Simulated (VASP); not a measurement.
## HfCo in VASP: the effect of Hubbard term

The system is HfCo.

```
CELL_PARAMETERS angstrom
1.58300 -4.69880 0.00000
1.58300 4.69880 0.00000
0.00000 0.00000 4.18000
ATOMIC_POSITIONS crystal
Hf 0.14052 0.85948 0.25000
Hf 0.85948 0.14052 0.75000
Co 0.41517 0.58483 0.25000
Co 0.58483 0.41517 0.75000
```

The cell comes from a database or a generator and needn't be the stable form of this composition.

Alike in all runs:

| Property | Result |
| --- | --- |
| Program | VASP 6.6.1 |
| Task | single point |
| Functional | LDA |
| Potentials or basis | VASP PAW LDA potentials, release 64 (Hf_pv, Co) |
| Cutoff | 520 eV |
| k mesh | 7 × 7 × 5 |
| Occupations | fermi-dirac, width 0.05 eV |
| Spin | collinear spin, antiferromagnetic start |
| Starting moments | [0.0, 0.0, 2.0, -2.0] μB |
| Further INCAR settings | ALGO = Normal; EDIFF = 1e-06; NBANDS = 31 |

| Hubbard term | pressure (GPa) | largest force (eV/Å) |
| --- | --- | --- |
| Co d U = 2 eV, Hf d U = 2 eV | -5.4 | 0.12 |
| Co d U = 3 eV, Hf d U = 3 eV | -2.5 | 0.09 |
| Co d U = 4 eV, Hf d U = 4 eV | 1.1 | 0.11 |
| Co d U = 5 eV, Hf d U = 5 eV | 7.0 | 0.08 |
| Co d U = 6 eV, Hf d U = 6 eV | 13.0 | 0.12 |
| Co d U = 8 eV, Hf d U = 8 eV | ? | ? |

Problem. What does the run with Hubbard term Co d U = 8 eV, Hf d U = 8 eV give?

Solution. Pressure 24.1 GPa; largest force 0.42 eV/Å.

Worked out: A parabola through the other rows of the pressure, of slope 9.49 GPa per eV there, extrapolates to 29.7 GPa, against the run's 24.1. The largest force follows no smooth curve through the other rows.

Caveats: the U is typed as a test and isn't derived for this compound.

Time and hardware: 6 timed runs behind this (LDA+U single point; inputs of 4 atoms) needed 3.2 to 4.5 min of wall time each (median 3.8 min), on one MPI rank of AMD EPYC 9R45 (Zen 5). Launch command: `mpirun -np 1 vasp_std > vasp.out`. The hosts were shared with other jobs, which can slow a run.
